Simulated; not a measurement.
A run of the program is set up as follows.

input.yaml

```yaml
crystal:
  lattice:
    - [2.8795009639, 0.0, 0.0]
    - [0.039072758, 2.8792794796, 0.0]
    - [0.0174953863, 0.0172449008, 5.1763391994]
  atoms:
    - { symbol: Cu, position: [0.0, 0.5, 0.0] }
    - { symbol: Cu, position: [0.5, 0.0, 0.5] }
    - { symbol: O, position: [0.99842397, 0.00167178, 0.7498871] }
    - { symbol: O, position: [0.00157603, 0.99832822, 0.2501129] }
hamiltonian:
  xc: pbesol
  pseudopotentials: { kind: paw }
kpoints:
  mp_grid: { grid: [8, 8, 6] }
scf:
  occupations: { method: fermi_dirac, width: 0.05 }
  n_extra_bands: 10
output:
  forces: true
  stress: true
  eigenvalues: true
  dos: { projected: false, de: 0.05, nscf_kmesh: { grid: [12, 12, 9] } }
  write_density: true
  write_potential: true
  elf: true
  volumetric_format: npy
```

Potentials or basis: built-in PAW.

Run with:

```sh
$ dft run input.yaml --threads 2 --pin off --max-ram 5632MiB --backend cpu --events-out ev --progress --plain --runs-dir out
```

Task: Estimate the density of states at the Fermi level.

Result: 2.38 states/eV per cell.

Task: Estimate the band gap on the k mesh.

Result: None (metal or under the smearing width).

Task: Predict the largest force.

Result: 0.013 eV/Å.

States per cell in windows of 0.5 eV (zero at the Fermi level; states under -8 eV left out):
| from (eV) | total |
| --- | --- |
| -8.0 | 0.23 |
| -7.5 | 0.77 |
| -7.0 | 1.54 |
| -6.5 | 1.38 |
| -6.0 | 2.85 |
| -5.5 | 1.69 |
| -5.0 | 1.22 |
| -4.5 | 1.29 |
| -4.0 | 0.86 |
| -3.5 | 1.58 |
| -3.0 | 4.41 |
| -2.5 | 6.16 |
| -2.0 | 3.35 |
| -1.5 | 0.73 |
| -1.0 | 0.60 |
| -0.5 | 1.12 |
| 0.0 | 1.17 |
| 0.5 | 0.94 |
| 1.0 | 0.04 |
| 1.5 | 0.02 |
| 2.0 | 0.06 |
| 2.5 | 0.13 |
| 3.0 | 0.22 |
| 3.5 | 0.61 |
| 4.0 | 0.90 |
| 4.5 | 0.33 |
| 5.0 | 1.17 |
| 5.5 | 0.45 |
| 6.0 | 0.09 |
| 6.5 | 0.02 |
| 7.0 | 0.07 |
| 7.5 | 0.15 |

Caveat: the run has no spin polarisation; semilocal functionals often make such compounds metallic where correlation or magnetic order opens a gap, which also shifts bond lengths; the PAW data sets come from PBE, with cores solved anew for the run's functional, which leaves a small shift of forces and pressure; the density of states is complete only up to the lowest level of the last band computed. With open d or f shells a metallic result of PBEsol can be an artefact of self-interaction; +U or a hybrid may open a gap.

Timing: a run of the calculation behind this (4 atoms in its input) took 18 s of wall time on 2 threads of Arm Neoverse V2, with a peak memory of 0.75 GiB. The host was shared, so the time is rough. The program was a development build.
